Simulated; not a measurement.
## SnAu (P6_3/mmc), a vibration from a frozen displacement

All numbers below come from an electronic-structure code, DFT r2SCAN, scalar-relativistic, plane waves, PAW. The runs took a 500 eV cutoff, a Γ-centred 12×12×10 mesh and Gaussian smearing (0.15 eV). Spin–orbit coupling is left out, which matters for the heavy elements here. No spin polarisation. Energies are free energies at this smearing, counted from the undisturbed cell; pressure is positive in compression.

The starting cell (relaxed at this level; it needn't be the usual structure):

```xyz
4
Lattice="4.3553 0.0000 0.0000 -2.1777 3.7718 0.0000 0.0000 0.0000 5.6070" Properties=species:S:1:pos:R:3 pbc="T T T"
Sn    0.0000    2.5145    1.4018
Sn    2.1777    1.2573    4.2053
Au    0.0000    0.0000    0.0000
Au    0.0000    0.0000    2.8035
```

Atom 1 (Sn) is moved by x along the Cartesian unit vector (0.000, 0.000, 1.000); the cell and all other atoms stay fixed. The cell's volume is 92.11 Å³; the moved atoms weigh 118.710 u together and the others 512.643 u.

| x (Å) | ΔE (meV/cell) | total force on the moved atoms along the move (eV/Å) | pressure (GPa) |
| --- | --- | --- | --- |
| -0.1000 | 15.45 | 0.3100 | 0.0884 |
| -0.0600 | 5.55 | 0.1852 | 0.0090 |
| 0.0000 | 0.00 | 0.0000 | -0.0356 |
| 0.0800 | 9.87 | -0.2475 | 0.0438 |

Problem. What frequency belongs to this motion?

Solution. The force constant is k = −dF/dx = 3.090 eV/Å², from the parabola through x = -0.0600, 0 and 0.0800. In every cell the moved atoms swing against the rest, so the mass is μ = m₁m₂/(m₁ + m₂) = 96.390 u, and ν̃ = 521.5 cm⁻¹ × √(|k|/μ) = 93 cm⁻¹. The pattern needn't be a normal mode: ν̃² is then a weighted mean of the squared nonzero frequencies at the zone centre of this cell, so it lies between the lowest and the highest of them.

Problem. How far does the harmonic law reach?

Solution. At x = -0.100 Å, kx²/2 = 15.45 meV against the computed 15.45 meV (-0.0 %): the well is still close to harmonic there.

In a metal these slopes depend on the k mesh and the smearing.

Cost: 4 runs of about 7 core-minutes in all, on Intel Xeon Platinum 8259CL (Skylake/Cascade Lake) (shared hosts).

The Sn atom sits in a stiff, nearly parabolic well along c. It lies in a trigonal prism of Au, so the move shortens the Au–Sn contacts on one side and lengthens those on the other. The restoring force probably reflects short-range repulsion together with Au–Sn bonding, while the heavy atoms keep the frequency low. The mirror plane through the Sn site makes the two directions equivalent and removes the cubic term, so the close harmonic fit shows only that quartic and higher terms are small over this range.

The pressure rises with displacement of either sign, which means that this force constant falls as the cell expands, the usual sign of anharmonic coupling to volume. By symmetry, the motion mixes a vibration of both Sn atoms together against Au with one in which the two Sn atoms move oppositely. The 93 cm⁻¹ therefore shouldn't be assigned to a single spectroscopic line; moving both Sn atoms in phase and in antiphase would separate the two.
